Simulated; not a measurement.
Input and command of a calculation (plane waves; scalar-relativistic PAW potentials unless the input names others):

```yaml
crystal:
  lattice:
    - [-0.0396941, 2.744516, 2.7126333]
    - [2.744516, -0.0396941, 2.7126333]
    - [2.7288101, 2.7288101, -0.0239882]
  atoms:
    - { symbol: Be, position: [0.0012491692, 0.0012491692, 0.0062024831] }
    - { symbol: Te, position: [0.7487508308, 0.7487508308, 0.7437975169] }
basis:
  ecutwfc: 420
kpoints:
  mp_grid: { grid: [8, 8, 8] }
hamiltonian:
  xc: pbe
scf:
  occupations: { method: gaussian, width: 0.02 }
  max_iter: 60
output:
  forces: true
  eigenvalues: true
  stress: true
total_charge: -6
```

```bash
dft run input.yaml --threads 1 --pin off --max-ram 1331MiB --backend cpu --events-out ev --progress --plain --runs-dir out
```

Abridged log:
```
Pseudopotentials: kind: paw
Pseudopotential: Be, paw, valence charge 2, recommended cutoff 420 eV (normal)
Pseudopotential: Te, paw, valence charge 16, recommended cutoff 420 eV (normal)
Functional definition: PBE
Crystal: 2 atoms, lattice volume = 41.400 Å³
Basis set: ecut = 420 eV, 823 PW (Γ), exchange–correlation on 54×54×54 points (8 copies of the dense FFT grid, shifted against one another)
Bands: 16, of which v1, the nominal top of the filled ones, is band 12 counted from 1 (11 counted from 0)
Symmetry: 2 space group operations
Space group: Cm (ITA 8), of the structure as read, at distance tolerance 3.5e-5 Å
k-points: 150 of 512 (time reversal used)
Initial density: superposition of atomic densities (neutral atoms scaled as one to the charged cell's electrons: chi_scale 0, normalization atom), corrected by the library's trained network
Initial wavefunctions: pseudopotential atomic-orbital guess
Functional: x = pbe(κ = 0.804, μ = 0.21951497), c = pbe(β = 0.06672455)
SCF iter   1: F=—  HF=-7204.747157 eV  |F-HF|=—  |Δ(HF+E_count)|=         —  Δρ=1.50e0  dr2=1.14e3  ethr=1.77e-3  ⟨swp⟩=6.5  Hψ=16682  notcnv=0
SCF iter   2: F=—  HF=-7096.475280 eV  |F-HF|=—  |Δ(HF+E_count)|=    1.08e2  Δρ=6.65e-1  dr2=2.40e2  ethr=1.77e-3  ⟨swp⟩=4.5  Hψ=10161  notcnv=0  defer=48
SCF iter   3: F=—  HF=-7046.945241 eV  |F-HF|=—  |Δ(HF+E_count)|=    4.95e1  Δρ=4.56e-1  dr2=1.08e2  ethr=1.77e-3  ⟨swp⟩=4.5  Hψ=8976  notcnv=0  defer=39
SCF iter   4: F=—  HF=-7026.656270 eV  |F-HF|=—  |Δ(HF+E_count)|=    2.03e1  Δρ=3.65e-1  dr2=6.53e1  ethr=1.77e-3  ⟨swp⟩=5.1  Hψ=7805  notcnv=0  defer=45
SCF iter   5: F=—  HF=-7014.566642 eV  |F-HF|=—  |Δ(HF+E_count)|=    1.21e1  Δρ=2.65e-1  dr2=3.56e1  ethr=1.77e-3  ⟨swp⟩=5.0  Hψ=7162  notcnv=0  defer=45
SCF iter   6: F=—  HF=-7002.479078 eV  |F-HF|=—  |Δ(HF+E_count)|=    1.21e1  Δρ=1.04e-1  dr2=4.48e0  ethr=1.77e-3  ⟨swp⟩=6.7  Hψ=9280  notcnv=0  defer=51
SCF iter   7: F=—  HF=-7000.452631 eV  |F-HF|=—  |Δ(HF+E_count)|=    2.03e0  Δρ=2.95e-2  dr2=2.75e-1  ethr=1.77e-3  ⟨swp⟩=5.6  Hψ=7216  notcnv=0  defer=58
SCF iter   8: F=—  HF=-7000.514680 eV  |F-HF|=—  |Δ(HF+E_count)|=   6.20e-2  Δρ=3.27e-2  dr2=5.00e-1  ethr=1.14e-3  ⟨swp⟩=4.2  Hψ=4549  notcnv=0  defer=44
SCF iter   9: F=—  HF=-7000.312188 eV  |F-HF|=—  |Δ(HF+E_count)|=   2.02e-1  Δρ=7.97e-3  dr2=2.51e-2  ethr=1.14e-3  ⟨swp⟩=3.7  Hψ=5415  notcnv=0  defer=45
SCF iter  10: F=—  HF=-7000.300614 eV  |F-HF|=—  |Δ(HF+E_count)|=   1.16e-2  Δρ=7.46e-4  dr2=8.96e-5  ethr=1.05e-4  ⟨swp⟩=4.4  Hψ=6315  notcnv=0  defer=48
SCF iter  11: F=—  HF=-7000.300606 eV  |F-HF|=—  |Δ(HF+E_count)|=   7.86e-6  Δρ=9.96e-5  dr2=2.55e-6  ethr=3.73e-7  ⟨swp⟩=3.2  Hψ=4687  notcnv=0  defer=43
SCF iter  12: F=-7000.300606 eV  HF=-7000.300606 eV  |F-HF|=3.28e-8  |Δ(HF+E_count)|=   5.83e-7  Δρ=1.53e-5  dr2=8.84e-8  ethr=4.17e-10  ⟨swp⟩=8.3  Hψ=17331  notcnv=0
SCF 1 converged in 12 iterations: F = -7000.300606 eV  dr2 = 8.84e-8
SCF converged after 12 iterations
Free energy (F): -7000.300606 eV
Harris-Foulkes:  -7000.300606 eV  (|F-HF|=3.28e-8)
Internal energy: -7000.300490 eV  (E = F + TS)
E sigma→0 (E₀):  -7000.300548 eV
Entropy (-TS):   -0.000116 eV (-0.058 meV/atom)
Fermi energy:    13.699198 eV
--- Forces (eV/Å), atoms counted from 1 ---
  atom   1  Be    -0.04065088    -0.04065088     0.10778955
  atom   2  Te     0.04057871     0.04057871    -0.10772745
--- Stress (GPa, compression-positive) ---
       18.059330       0.599641      -0.081096
        0.599641      18.059330      -0.081096
       -0.081096      -0.081096      17.617969
  P = ⅓ Tr σ = 17.9122 GPa (179.122 kbar)
```

Question: What is wrong with this input?

Answer: The fault is a net charge on a solid that should be neutral, 6 electrons a cell too many, offset by a uniform background, so that energy and pressure hang on that convention (total_charge: not typed → -6, the first being the value of the sound run). Setting it back cures it. The run converged all the same, with a total energy on another zero, pressure 17.91 GPa (with the neutralising background of the charged cell), largest force 0.122 eV/Å, no gap on the mesh, so convergence alone doesn't show that an input is right. A reference run from the same start on usual settings converged with pressure 6.35 GPa, largest force 0.397 eV/Å, gap on the mesh 1.44 eV.

Run times: of two timed runs behind this (inputs of 2 atoms), the shorter took 14 s of wall time and the longer 32 s, on one thread (processor not recorded). For example: PBE single point, 14 s. The program was a development build.
